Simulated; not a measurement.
NaNiO2:

```
CELL_PARAMETERS angstrom
2.66500 -1.43000 0.00000
2.66500 1.43000 0.00000
-1.95766 0.00000 5.23600
ATOMIC_POSITIONS crystal
Ni 0.00000 0.00000 0.00000
Na 0.50000 0.50000 0.50000
O 0.72200 0.72200 0.20500
O 0.27800 0.27800 0.79500
```

Base run:

* Program: an electronic-structure code
* Functional: PBEsol
* Potentials or basis: built-in PAW
* Cutoff: 420 eV
* Density cutoff: 1680 eV
* k mesh: 11 × 11 × 5
* Occupations: fermi-dirac, width 0.05 eV
* Spin: collinear spin, ferromagnetic start
* Starting moments: [1.0, 0.0, 0.0, 0.0] μB

Its results: band gap on the k mesh none (metal or under the smearing width); pressure -6.8 GPa; net moment 1.00 μB per cell; site moments Ni +0.72; Na +0.00; O +0.11 μB; largest force 1.233 eV/Å.

Q: The run is repeated on the same cell with these changes: functional from PBEsol to BLYP. What comes out?

A: Band gap on the k mesh none (metal or under the smearing width); pressure 4.2 GPa; net moment 1.00 μB per cell; site moments Ni +0.73; Na +0.00; O +0.11 μB; largest force 0.708 eV/Å.

BLYP binds less tightly than PBEsol, so the same cell stands under more pressure.

Caveats: a cell with one magnetic atom can't hold antiferromagnetic order, which such compounds often take; semilocal functionals often make such compounds metallic where correlation or magnetic order opens a gap, which also shifts bond lengths; the PAW data sets come from PBE, with cores solved anew for the run's functional, which leaves a small shift of forces and pressure; forces of over 1 eV/Å show positions far from the minimum, so gaps and moduli don't describe the material at rest (some runs); the potentials were made for another functional, which shifts forces and pressure (some runs).

Not every run made on this cell is shown here.

Wall time of the runs with 4 atoms in the input: BLYP band structure, 8.3 s; PBEsol band structure, 8.9 s. They ran on 2 threads of AMD EPYC 9R45 (Zen 5). Launch command: `dft run input.yaml --threads 2 --pin off --max-ram 5632MiB --backend cpu --events-out ev --progress --plain --runs-dir out`. This isn't a like-for-like benchmark. The hosts were shared, so the times are rough. The program was a development build.
